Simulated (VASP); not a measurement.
# Excitons by G0W0 and the Bethe-Salpeter equation: compounds in the zincblende structure

PBE, G0W0 and BSE, VASP 6.6.1. GW step before the BSE: G0W0. Cutoff, mesh and other numerical settings are chosen for each system.

| System | k mesh | First bright excitation (eV) | Direct quasiparticle gap on the mesh (eV) | Direct Kohn-Sham gap on the mesh (eV) |
|---|---|---|---|---|
| BeS | 8 × 8 × 8 | 6.82 | 7.24 | 5.68 |
| CdS | 6 × 6 × 6 | 1.71 | 1.98 | 1.13 |
| BAs | 8 × 8 × 8 | 3.91 | 4.09 | 3.27 |
| AlAs | 4 × 4 × 4 | 2.74 | 2.95 | 2.04 |
| GaAs | 5 × 5 × 5 | 1.36 | 1.39 | 0.51 |
| ZnSe | 6 × 6 × 6 | 2.20 | 2.43 | 1.28 |
| BeTe | 6 × 6 × 6 | 4.32 | 4.59 | 3.57 |

Limits: Bands, mesh and cutoff of the G0W0 step are small, so absolute energies aren't converged; on so coarse a mesh the pull between electron and hole comes out too strong, so excitations lie too far below the gap; noted for BeS, BAs, BeTe: the pairs hold 4 valence and 8 conduction bands, and what lies beyond is missing from ε; the meshes are coarse for spectra: peaks stand apart that denser ones merge, and ε at zero frequency can come out too high, most of all with small gaps; noted for CdS, GaAs, ZnSe: the pairs hold 6 valence and 8 conduction bands, and what lies beyond is missing from ε; spin-orbit coupling is left out, which matters most with heavy elements; noted for AlAs: the pairs hold 4 valence and 4 conduction bands, and what lies beyond is missing from ε; with meshes this small the screening of crystals with small gaps comes out far too strong, so their corrections aren't converged.

## Input for BeS

INCAR.step1:
```
EDIFF = 1E-8
ENCUT = 260
ISMEAR = 0
KPAR = 4
LASPH = True
LCHARG = False
LWAVE = True
PREC = Accurate
SIGMA = 0.02
```

INCAR.step2:
```
ALGO = Exact
EDIFF = 1E-7
ENCUT = 260
ISMEAR = 0
ISTART = 1
KPAR = 4
LASPH = True
LCHARG = False
LOPTICS = True
LWAVE = True
NBANDS = 104
NEDOS = 2000
NELM = 1
PREC = Accurate
SIGMA = 0.02
```

INCAR.step3:
```
ALGO = EVGW0
ENCUT = 260
ENCUTGW = 160
ISMEAR = 0
ISTART = 1
KPAR = 4
LASPH = True
LCHARG = False
LWAVE = True
NBANDS = 104
NBANDSGW = 20
NELMGW = 1
NOMEGA = 128
OMEGAMAX = 30
PREC = Accurate
PRECFOCK = Fast
SIGMA = 0.02
```

INCAR.step4:
```
ALGO = BSE
ANTIRES = 0
CSHIFT = 0.15
ENCUT = 260
ENCUTGW = 160
IBSE = 2
ISMEAR = 0
ISTART = 1
KPAR = 4
LASPH = True
LCHARG = False
LWAVE = False
NBANDS = 104
NBANDSO = 4
NBANDSV = 8
NBSEEIG = 4
NOMEGA = 1000
OMEGAMAX = 25
PREC = Accurate
PRECFOCK = Normal
SIGMA = 0.02
```

KPOINTS:
```
Automatic mesh
0
Gamma
  8 8 8
  0 0 0
```

POSCAR:
```
BeS
1.0
    0.0000000000      2.4250000000      2.4250000000
    2.4250000000      0.0000000000      2.4250000000
    2.4250000000      2.4250000000      0.0000000000
S Be
1 1
Direct
    0.7500000000      0.7500000000      0.7500000000
    0.0000000000      0.0000000000      0.0000000000
```

Commands (each step's output is kept before the next begins):
```
cat potpaw_PBE.64/S_GW/POTCAR potpaw_PBE.64/Be_GW/POTCAR > POTCAR
cp INCAR.step1 INCAR
mpirun -np 4 vasp_std > vasp.out
cp INCAR.step2 INCAR
mpirun -np 4 vasp_std > vasp.out
cp INCAR.step3 INCAR
mpirun -np 4 vasp_std > vasp.out
cp INCAR.step4 INCAR
mpirun -np 4 vasp_std > vasp.out
```

Run times: 7 timed runs behind this (inputs of 2 atoms) took 10 s to 24 min of wall time each (median 8.3 min), on 4 MPI ranks of various AMD EPYC and Intel Xeon processors. The hosts were shared with other jobs, which can slow a run.
